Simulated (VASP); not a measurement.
Set up this calculation in VASP 6.6.1, as the native input.

```
Task                   : single point
Functional             : PBE
Potentials or basis    : VASP PAW PBE potentials, release 64 (Lu, As)
Cutoff                 : 520 eV
k mesh                 : 8 × 8 × 8
Occupations            : gaussian, width 0.027 eV
Spin                   : no spin polarisation
Further INCAR settings : ALGO = Normal; EDIFF = 1e-07; NBANDS = 22
```

The structure of LuAs lies in POSCAR:

```
LuAs
1.0
    0.0000000000      2.8381907470      2.8381907470
    2.8381907470      0.0000000000      2.8381907470
    2.8381907470      2.8381907470      0.0000000000
Lu As
1 1
Direct
    0.5000000000      0.5000000000      0.5000000000
    0.0000000000      0.0000000000      0.0000000000
```

The cell is a database's computed one.

The input as run:

INCAR

```
SYSTEM = LuAs
PREC = Accurate
ENCUT = 520
EDIFF = 1E-7
ISMEAR = 0
SIGMA = 0.027000000000000003
LREAL = .False.
LASPH = .True.
NELM = 60
ALGO = Normal
ISIF = 2
LWAVE = .False.
LCHARG = .False.
GGA = PE
NBANDS = 22
```

KPOINTS

```
regular mesh
0
Gamma
  8 8 8
  0 0 0
```

Potentials or basis: VASP PAW PBE potentials, release 64 (Lu, As).

The run is started by

```sh
$ cat potpaw_PBE.64/Lu/POTCAR potpaw_PBE.64/As/POTCAR > POTCAR
$ mpirun -np 1 vasp_std > vasp.out
```

It gave:

| Property | Result |
| --- | --- |
| Pressure | 1.2 GPa |
| Band gap on the k mesh | none (metal or under the smearing width) |

Wall time 22 s on 1 thread of Intel(R) Xeon(R) 6975P-C (Granite Rapids) (shared host), peak memory 0.19 GiB.
